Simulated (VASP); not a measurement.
# MgSe (F-43m) in VASP: equation of state

Aim: energy against volume of MgSe in PBE, for its equilibrium volume and stiffness.

Program: VASP 6.6.1. These are calculated values, not measurements. Logs are shortened: lines on timing, memory, paths and dates and some standing lists are left out, and cuts for length are marked.

## (1) The structure

The structure is cubic, space group F-43m (No. 216). Conventional cell: a = 5.938 Å, b = 5.938 Å, c = 5.938 Å, α = 90.00°, β = 90.00°, γ = 90.00°. Around Se (site symmetry -43m) lie 4 Mg at 2.57 Å. Mg (site symmetry -43m) has 4 Se at 2.57 Å as nearest neighbours.

The cell comes from a database or a generator and needn't be the stable form of this composition.

## (2) Equation of state, PBE, 24.60 Å³/atom (volume scaled by 0.94)

INCAR reads:

```
PREC = Accurate
ENCUT = 520
EDIFF = 1E-7
ISMEAR = -1
SIGMA = 0.05
LREAL = False
LASPH = True
NELM = 100
ALGO = Normal
ISIF = 2
LWAVE = False
LCHARG = False
GGA = PE
NBANDS = 11
```

KPOINTS reads:

```
regular mesh
0
Gamma
  8 8 8
```

POSCAR reads:

```
MgSe
1.0
    0.0000000000      2.9083203270      2.9083203270
    2.9083203270      0.0000000000      2.9083203270
    2.9083203270      2.9083203270      0.0000000000
Se Mg
1 1
Direct
    0.7500000000      0.7500000000      0.7500000000
    0.0000000000      0.0000000000      0.0000000000
```

Potentials or basis: VASP PAW PBE potentials, release 64 (Se, Mg).

Command:

```console
> cat potpaw_PBE.64/Se/POTCAR potpaw_PBE.64/Mg/POTCAR > POTCAR
> mpirun -np 1 vasp_std > vasp.out
```

OUTCAR:

```text
PREC = Accurate
   ENCUT = 520
   EDIFF = 1E-7
   ISMEAR = -1
   LREAL = False
   LASPH = True
   NELM = 100
   ISIF = 2
   GGA = PE

 ion  position               nearest neighbor table
   1  0.750  0.750  0.750-   2 2.52   2 2.52   2 2.52   2 2.52
   2  0.000  0.000  0.000-   1 2.52   1 2.52   1 2.52   1 2.52

  LATTYP: Found a face centered cubic cell.
 ALAT       =     5.8166406540

  Lattice vectors:

 A1 = (   0.0000000000,   2.9083203270,   2.9083203270)
 A2 = (   2.9083203270,   0.0000000000,   2.9083203270)
 A3 = (   2.9083203270,   2.9083203270,   0.0000000000)

Analysis of symmetry for initial positions (statically):
=====================================================================
 Subroutine PRICEL returns:
 Original cell was already a primitive cell.

 Routine SETGRP: Setting up the symmetry group for a
 face centered cubic supercell.

 Subroutine GETGRP returns: Found 24 space group operations
 (whereof 24 operations were pure point group operations)
 out of a pool of 48 trial point group operations.

The static configuration has the point symmetry T_d .

Analysis of symmetry for dynamics (positions and initial velocities):
=====================================================================
 Subroutine PRICEL returns:
 Original cell was already a primitive cell.

 Routine SETGRP: Setting up the symmetry group for a
 face centered cubic supercell.

 Subroutine GETGRP returns: Found 24 space group operations
 (whereof 24 operations were pure point group operations)
 out of a pool of 48 trial point group operations.

The dynamic configuration has the point symmetry T_d .

 Subroutine INISYM returns: Found 24 space group operations
 (whereof 24 operations are pure point group operations),
 and found     1 'primitive' translations

----------------------------------------------------------------------------------------

                                     Primitive cell

  volume of cell :      49.1990

  direct lattice vectors                    reciprocal lattice vectors
     0.000000000  2.908320327  2.908320327    -0.171920540  0.171920540  0.171920540
     2.908320327  0.000000000  2.908320327     0.171920540 -0.171920540  0.171920540
     2.908320327  2.908320327  0.000000000     0.171920540  0.171920540 -0.171920540

  length of vectors
     4.112986050  4.112986050  4.112986050     0.297775109  0.297775109  0.297775109

  position of ions in fractional coordinates (direct lattice)
     0.750000000  0.750000000  0.750000000
     0.000000000  0.000000000  0.000000000

  ion indices of the primitive-cell ions
   primitive index   ion index
                 1           1
                 2           2

----------------------------------------------------------------------------------------

 KPOINTS: regular mesh

Automatic generation of k-mesh.
 Grid dimensions read from file:
 generate k-points for:    8    8    8

 Generating k-lattice:

  Cartesian coordinates                     Fractional coordinates (reciprocal lattice)
    -0.021490067  0.021490067  0.021490067     0.125000000  0.000000000  0.000000000
     0.021490067 -0.021490067  0.021490067     0.000000000  0.125000000  0.000000000
     0.021490067  0.021490067 -0.021490067     0.000000000  0.000000000  0.125000000

  Length of vectors
     0.037221889  0.037221889  0.037221889

  Shift w.r.t. Gamma in fractional coordinates (k-lattice)
     0.000000000  0.000000000  0.000000000

 Subroutine IBZKPT returns following result:
 ===========================================

 Found     29 irreducible k-points:

 Following reciprocal coordinates:
            Coordinates               Weight
  0.000000  0.000000  0.000000      1.000000
  0.125000  0.000000  0.000000      8.000000
  0.250000  0.000000  0.000000      8.000000
  0.375000  0.000000  0.000000      8.000000
  0.500000  0.000000  0.000000      4.000000
  0.125000  0.125000  0.000000      6.000000
[... 21 lines left out ...]
 -0.375000  0.500000  0.125000     12.000000
 -0.250000  0.500000  0.250000      6.000000
   k-points           NKPTS =     29   k-points in BZ     NKDIM =     29   number of bands    NBANDS=     11
   number of dos      NEDOS =    301   number of ions     NIONS =      2
   total plane-waves  NPLWV =  32768
   dimension x,y,z NGX =    32 NGY =   32 NGZ =   32
   dimension x,y,z NGXF=    64 NGYF=   64 NGZF=   64
   ions per type =               1   1
   NGX,Y,Z   is equivalent  to a cutoff of  12.93, 12.93, 12.93 a.u.
   NGXF,Y,Z  is equivalent  to a cutoff of  25.87, 25.87, 25.87 a.u.
 SYSTEM =  unknown system
   PREC   = accura    normal or accurate (medium, high low for compatibility)
   ISTART =      0    job   : 0-new  1-cont  2-samecut
   ICHARG =      2    charge: 1-file 2-atom 10-const
   ISPIN  =      1    spin polarized calculation?
   LNONCOLLINEAR =      F non collinear calculations
   LSORBIT =      F    spin-orbit coupling
   LASPH  =      T    aspherical Exc in radial PAW
   ENCUT  =  520.0 eV  38.22 Ry    6.18 a.u.   7.65  7.65  7.65*2*pi/ulx,y,z
   NELM   =    100;   NELMIN=  2; NELMDL= -5     # of ELM steps
   EDIFF  = 0.1E-06   stopping-criterion for ELM
   LREAL  =      F    real-space projection
   EDIFFG = 0.1E-05   stopping-criterion for IOM
   NSW    =      0    number of steps for IOM
   IBRION =     -1    ionic relax: 0-MD 1-quasi-New 2-CG
   NFREE  =      0    steps in history (QN), initial steepest desc. (CG)
   ISIF   =      2    stress and relaxation
   ISYM   =      2    0-nonsym 1-usesym 2-fastsym
   POTIM  = 0.5000    time-step for ionic-motion
   TEBEG  =    0.0;   TEEND  =   0.0 temperature during run
   PSTRESS=    0.0 pullay stress
   NELECT =       8.0000    total number of electrons
   NUPDOWN=      -1.0000    fix difference up-down
   EMIN   =  10.00;   EMAX   =-10.00  energy-range for DOS
   EFERMI =   0.00;   METHOD = LEGACY
   ISMEAR =    -1;   SIGMA  =   0.05  broadening in eV -4-tet -1-fermi 0-gaus
   EFERMI_NEDOS =   21; number of points for ismear=-14 and -15
   IALGO  =     38    algorithm
   IMIX   =      4    mixing-type and parameters
     AMIX     =   0.40;   BMIX     =  1.00
     AMIX_MAG =   1.60;   BMIX_MAG =  1.00
  volume/ion in A,a.u.               =      24.60       166.01
  Fermi-wavevector in a.u.,A,eV,Ry     =   0.893551  1.688566 10.863341  0.798433
  Thomas-Fermi vector in A             =   2.015643
   LORBIT       =      0    0 simple, 1 ext, 2 COOP (PROOUT), +10 PAW based schemes
   GGA     = PE    functional components
   LHFCALC =     F    Hartree Fock is set to
   AEXX    =    0.0000 exact exchange contribution
   IVDW    =     0    specifies the selected vdW correction
   LEPSILON=     F    determine dielectric tensor
   LRPA    =     F    only Hartree local field effects (RPA)
 non-spin polarized calculation
  energy-cutoff  :      520.00
  volume of cell :       49.20
 maximum number of plane-waves:      1363
   NGX = 15   NGY = 15   NGZ = 15

 number of electron       8.0000001 magnetization

 Free energy of the ion-electron system (eV)
  ---------------------------------------------------
  ext. energy  EPLUGINS =         0.00000000
  ---------------------------------------------------
  free energy    TOTEN  =        -7.45485837 eV

  energy without entropy =       -7.45485837  energy(sigma->0) =       -7.45485837

 E-fermi :   2.1653     XC(G=0):  -8.4367

 val. band max:        1.0728234768   @ k =   0.0000   0.0000   0.0000
 cond. band min:       4.0094428942   @ k =   0.0000   0.0000   0.0000
 fundamental gap:      2.9366194173
 Fermi energy:         2.1652902249

 k-point     1 :       0.0000    0.0000    0.0000
  band No.  band energies     occupation
      1     -10.7509      2.00000
      2       1.0728      2.00000
      3       1.0728      2.00000
      4       1.0728      2.00000
      5       4.0094      0.00000
      6       8.3559      0.00000
      7       8.3559      0.00000
      8       8.3559      0.00000
      9      11.5237      0.00000
     10      11.5237      0.00000
     11      13.1952      0.00000

 k-point     2 :       0.1250    0.0000    0.0000
  band No.  band energies     occupation
      1     -10.6672      2.00000
      2       0.2614      2.00000
      3       1.0080      2.00000
      4       1.0080      2.00000
      5       4.7639      0.00000
      6       8.2119      0.00000
      7       8.5425      0.00000
      8       8.5425      0.00000
      9      10.9595      0.00000
     10      10.9595      0.00000
     11      13.0294      0.00000

 k-point     3 :       0.2500    0.0000    0.0000
  band No.  band energies     occupation
      1     -10.4508      2.00000
      2      -1.0258      2.00000
      3       0.8632      2.00000
      4       0.8632      2.00000
      5       5.5343      0.00000
      6       8.5194      0.00000
      7       8.6041      0.00000
      8       8.6041      0.00000
      9      10.9680      0.00000
     10      10.9680      0.00000
     11      12.2044      0.00000

 k-point     4 :       0.3750    0.0000    0.0000
  band No.  band energies     occupation
      1     -10.2095      2.00000
      2      -2.0054      2.00000
      3       0.7322      2.00000
      4       0.7322      2.00000
      5       5.5763      0.00000
      6       8.2638      0.00000
      7       8.2638      0.00000
      8       9.3007      0.00000
      9      12.3038      0.00000
     10      12.3038      0.00000
     11      12.3118      0.00000

 k-point     5 :       0.5000    0.0000    0.0000
  band No.  band energies     occupation
      1     -10.1005      2.00000
      2      -2.3715      2.00000
      3       0.6814      2.00000
      4       0.6814      2.00000
      5       5.5157      0.00000
      6       8.0971      0.00000
      7       8.0971      0.00000
      8       9.5102      0.00000
      9      13.1296      0.00000
     10      14.1519      0.00000
     11      14.1519      0.00000
[... 281 lines left out ...]
 k-point    26 :      -0.3750    0.3750    0.1250
  band No.  band energies     occupation
      1      -9.9151      2.00000
      2      -1.7269      2.00000
      3      -0.8618      2.00000
      4      -0.0926      2.00000
      5       5.9353      0.00000
      6       7.8219      0.00000
      7       9.0137      0.00000
      8      10.4681      0.00000
      9      11.9576      0.00000
     10      13.7774      0.00000
     11      15.2510      0.00000

 k-point    27 :      -0.2500    0.3750    0.1250
  band No.  band energies     occupation
      1      -9.9488      2.00000
      2      -1.6609      2.00000
      3      -0.9816      2.00000
      4       0.1105      2.00000
      5       6.4170      0.00000
      6       7.8631      0.00000
      7       8.8276      0.00000
      8      10.1324      0.00000
      9      11.7421      0.00000
     10      12.4571      0.00000
     11      16.4439      0.00000

 k-point    28 :      -0.3750    0.5000    0.1250
  band No.  band energies     occupation
      1      -9.8833      2.00000
      2      -1.8806      2.00000
      3      -0.4899      2.00000
      4      -0.3011      2.00000
      5       5.1790      0.00000
      6       6.8381      0.00000
      7      10.6752      0.00000
      8      11.0476      0.00000
      9      12.9578      0.00000
     10      14.5588      0.00000
     11      14.9992      0.00000

 k-point    29 :      -0.2500    0.5000    0.2500
  band No.  band energies     occupation
      1      -9.8795      2.00000
      2      -1.5470      2.00000
      3      -0.9843      2.00000
      4      -0.4545      2.00000
      5       6.3110      0.00000
      6       8.6080      0.00000
      7       8.8573      0.00000
      8       8.8889      0.00000
      9      13.1091      0.00000
     10      14.3432      0.00000
     11      15.0064      0.00000

------------------------ aborting loop because EDIFF is reached ----------------------------------------

  FORCE on cell =-STRESS in cart. coord.  units (eV):
  Direction    XX          YY          ZZ          XY          YZ          ZX
  --------------------------------------------------------------------------------------
  -------------------------------------------------------------------------------------
  Total        1.4993298      1.4993298      1.4993298      0.0000000     -0.0000000      0.0000000
  in kB       48.8259877     48.8259877     48.8259877      0.0000000     -0.0000000      0.0000000
  external PRESSURE =      48.8259877 kB  Pullay stress =       0.0000000 kB

 VOLUME and BASIS-vectors are now :
 -----------------------------------------------------------------------------
  energy-cutoff  :      520.00
  volume of cell :       49.20
      direct lattice vectors                 reciprocal lattice vectors
     0.000000000  2.908320327  2.908320327    -0.171920540  0.171920540  0.171920540
     2.908320327  0.000000000  2.908320327     0.171920540 -0.171920540  0.171920540
     2.908320327  2.908320327  0.000000000     0.171920540  0.171920540 -0.171920540

 POSITION                                       TOTAL-FORCE (eV/Angst)
 -----------------------------------------------------------------------------------
      4.36248      4.36248      4.36248         0.000000      0.000000      0.000000
      0.00000      0.00000      0.00000        -0.000000     -0.000000     -0.000000
 -----------------------------------------------------------------------------------
    total drift:                                0.000000      0.000000      0.000000

  FREE ENERGIE OF THE ION-ELECTRON SYSTEM (eV)
  ---------------------------------------------------
  free  energy   TOTEN  =        -7.4548583691 eV

  energy  without entropy=       -7.4548583691  energy(sigma->0) =       -7.45485837
```

Run time: 12 s. Hardware: 1 thread of Intel Xeon Platinum 8488C (Sapphire Rapids), shared host; peak memory 0.17 GiB.

Results:

- Free energy: -7.4549 eV
- Pressure: 4.9 GPa
- Band gap on the k mesh: 2.94 eV, direct

## (3) Equation of state, PBE, 25.12 Å³/atom (volume scaled by 0.96)

INCAR reads:

```
SYSTEM = MgSe
  ALGO = Normal
  EDIFF = 1E-7
  ENCUT = 520
  GGA = PE
  ISIF = 2
  ISMEAR = -1
  LASPH = .TRUE.
  LCHARG = .FALSE.
  LREAL = .FALSE.
  LWAVE = .FALSE.
  NBANDS = 11
  NELM = 100
  PREC = Accurate
  SIGMA = 0.05
```

KPOINTS reads:

```
k-points
0
G
  8 8 8
  0 0 0
```

POSCAR reads:

```
MgSe
1.0
    0.0000000000      2.9288021309      2.9288021309
    2.9288021309      0.0000000000      2.9288021309
    2.9288021309      2.9288021309      0.0000000000
Se Mg
1 1
Direct
    0.7500000000      0.7500000000      0.7500000000
    0.0000000000      0.0000000000      0.0000000000
```

Potentials or basis: VASP PAW PBE potentials, release 64 (Se, Mg).

Command:

```console
> cat potpaw_PBE.64/Se/POTCAR potpaw_PBE.64/Mg/POTCAR > POTCAR
> mpirun -np 1 vasp_std > vasp.out
```

It took 12 s on 1 thread of Intel Xeon Platinum 8488C (Sapphire Rapids), shared host; peak memory 0.17 GiB.

Results (log left out):

```
Free energy            : -7.4824 eV
Pressure               : 3.6 GPa
Band gap on the k mesh : 2.84 eV, direct
```

## (4) Equation of state, PBE, 25.65 Å³/atom (volume scaled by 0.98)

INCAR reads:

```
PREC = Accurate
ENCUT = 520
EDIFF = 1E-7
ISMEAR = -1
SIGMA = 0.05
LREAL = False
LASPH = True
NELM = 80
ALGO = Normal
ISIF = 2
LWAVE = False
LCHARG = False
GGA = PE
NBANDS = 11
```

KPOINTS reads:

```
regular mesh
0
Gamma
  8 8 8
```

POSCAR reads:

```
MgSe
1.0
    0.0000000000      2.9490014046      2.9490014046
    2.9490014046      0.0000000000      2.9490014046
    2.9490014046      2.9490014046      0.0000000000
Se Mg
1 1
Direct
    0.7500000000      0.7500000000      0.7500000000
    0.0000000000      0.0000000000      0.0000000000
```

Command:

```console
> cat potpaw_PBE.64/Se/POTCAR potpaw_PBE.64/Mg/POTCAR > POTCAR
> mpirun -np 1 vasp_std > vasp.out
```

Wall time 14 s (1 thread of Intel Xeon Platinum 8488C (Sapphire Rapids), shared host); peak memory 0.17 GiB.

Results (log left out):

| Item | Value |
| --- | --- |
| Free energy | -7.5018 eV |
| Pressure | 2.4 GPa |
| Band gap on the k mesh | 2.75 eV, direct |

## (5) Equation of state, PBE, 26.69 Å³/atom (volume scaled by 1.02)

INCAR reads:

```
  ALGO = Normal
  EDIFF = 1E-7
  ENCUT = 520
  GGA = PE
  ISIF = 2
  ISMEAR = -1
  LASPH = True
  LCHARG = False
  LREAL = False
  LWAVE = False
  NBANDS = 11
  NELM = 100
  PREC = Accurate
  SIGMA = 0.05
```

KPOINTS reads:

```
k-points
0
Gamma
  8 8 8
```

POSCAR reads:

```
MgSe
1.0
    0.0000000000      2.9885900400      2.9885900400
    2.9885900400      0.0000000000      2.9885900400
    2.9885900400      2.9885900400      0.0000000000
Se Mg
1 1
Direct
    0.7500000000      0.7500000000      0.7500000000
    0.0000000000      0.0000000000      0.0000000000
```

Command:

```console
> cat potpaw_PBE.64/Se/POTCAR potpaw_PBE.64/Mg/POTCAR > POTCAR
> mpirun -np 1 vasp_std > vasp.out
```

Wall time 12 s (1 thread of Intel Xeon Platinum 8488C (Sapphire Rapids), shared host); peak memory 0.18 GiB.

The run converged. Its results:

* Free energy: -7.5194 eV
* Pressure: 0.4 GPa
* Band gap on the k mesh: 2.57 eV, direct

## (6) Equation of state, PBE, 27.22 Å³/atom (volume scaled by 1.04)

INCAR reads:

```
SYSTEM = MgSe
  PREC = Accurate
  ENCUT = 520
  EDIFF = 1E-7
  ISMEAR = -1
  SIGMA = 0.05
  LREAL = .False.
  LASPH = .True.
  NELM = 100
  ALGO = Normal
  ISIF = 2
  LWAVE = .False.
  LCHARG = .False.
  GGA = PE
  NBANDS = 11
```

KPOINTS reads:

```
Automatic mesh
0
Gamma
  8 8 8
  0 0 0
```

POSCAR reads:

```
MgSe
1.0
    0.0000000000      3.0079970126      3.0079970126
    3.0079970126      0.0000000000      3.0079970126
    3.0079970126      3.0079970126      0.0000000000
Se Mg
1 1
Direct
    0.7500000000      0.7500000000      0.7500000000
    0.0000000000      0.0000000000      0.0000000000
```

Potentials or basis: VASP PAW PBE potentials, release 64 (Se, Mg).

Command:

```console
> cat potpaw_PBE.64/Se/POTCAR potpaw_PBE.64/Mg/POTCAR > POTCAR
> mpirun -np 1 vasp_std > vasp.out
```

Wall time 12 s (1 thread of Intel Xeon Platinum 8488C (Sapphire Rapids), shared host); peak memory 0.17 GiB.

The run converged. Its results:

```yaml
Free_energy: -7.5189 eV
Pressure: -0.5 GPa
Band_gap_on_the_k_mesh: 2.49 eV, direct
```

## (7) Equation of state, PBE, 27.74 Å³/atom (volume scaled by 1.06)

INCAR reads:

```
PREC = Accurate ; ENCUT = 520
EDIFF = 1E-7 ; ISMEAR = -1
SIGMA = 0.05 ; LREAL = F
LASPH = T ; NELM = 100
ALGO = Normal ; ISIF = 2
LWAVE = F ; LCHARG = F
GGA = PE ; NBANDS = 11
```

KPOINTS reads:

```
regular mesh
0
Gamma
  8 8 8
```

POSCAR reads:

```
MgSe
1.0
    0.0000000000      3.0271567459      3.0271567459
    3.0271567459      0.0000000000      3.0271567459
    3.0271567459      3.0271567459      0.0000000000
Se Mg
1 1
Direct
    0.7500000000      0.7500000000      0.7500000000
    0.0000000000      0.0000000000      0.0000000000
```

Command:

```console
> cat potpaw_PBE.64/Se/POTCAR potpaw_PBE.64/Mg/POTCAR > POTCAR
> mpirun -np 1 vasp_std > vasp.out
```

Run time: 13 s. Hardware: 1 thread of Intel Xeon Platinum 8488C (Sapphire Rapids), shared host; peak memory 0.17 GiB.

Results (log left out):

```
Free energy            : -7.5129 eV
Pressure               : -1.3 GPa
Band gap on the k mesh : 2.41 eV, direct
```

## (8) Equation of state, PBE

This step only gathers the single runs of the series.

Results:

| Property | Result |
| --- | --- |
| Equilibrium volume | 26.90 Å³/atom |
| Bulk modulus | 45 GPa |
| Pressure derivative of the bulk modulus | 4.1 |

Energy against volume, from the lowest point:
| volume (Å³/atom) | energy (meV/atom) |
| --- | --- |
| 24.600 | 32.28 |
| 25.123 | 18.51 |
| 25.646 | 8.79 |
| 26.170 | 2.74 |
| 26.693 | 0.00 |
| 27.216 | 0.27 |
| 27.740 | 3.25 |
